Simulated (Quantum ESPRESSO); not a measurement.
The system is CdO (Monteponite).

```
Cd O
1.0
     0.00000    2.34950    2.34950
     2.34950    0.00000    2.34950
     2.34950    2.34950    0.00000
Cd O
1 1
Cartesian
  0.0000 0.0000 0.0000
  2.3495 2.3495 2.3495
```

Base run:

- Program: Quantum ESPRESSO 7.5
- Functional: HLE16
- Potentials or basis: PseudoDojo 0.4.1 SR PBE standard
- Cutoff: 1388 eV
- Density cutoff: 5551 eV
- k mesh: 10 × 10 × 10
- Occupations: fermi-dirac, width 0.05 eV
- Spin: no spin polarisation

Its results: band gap on the k mesh 1.08 eV, indirect (least direct gap 1.98 eV).

Q: The run is repeated on the same cell with these changes: functional from HLE16 to PBEint. What comes out?

A: Band gap on the k mesh none (metal or under the smearing width).

Caveats: the potentials were made for a functional far from this one (some runs); this crystal is a semiconductor, whose small gap the functional closes, so the metal is an error of the method (some runs).

Wall times with 2 atoms in the input: PBEint band structure, 91 s; HLE16 band structure, 1.7 min. They ran on one thread of Arm Neoverse V1. This isn't a like-for-like benchmark. The hosts were shared with other jobs.
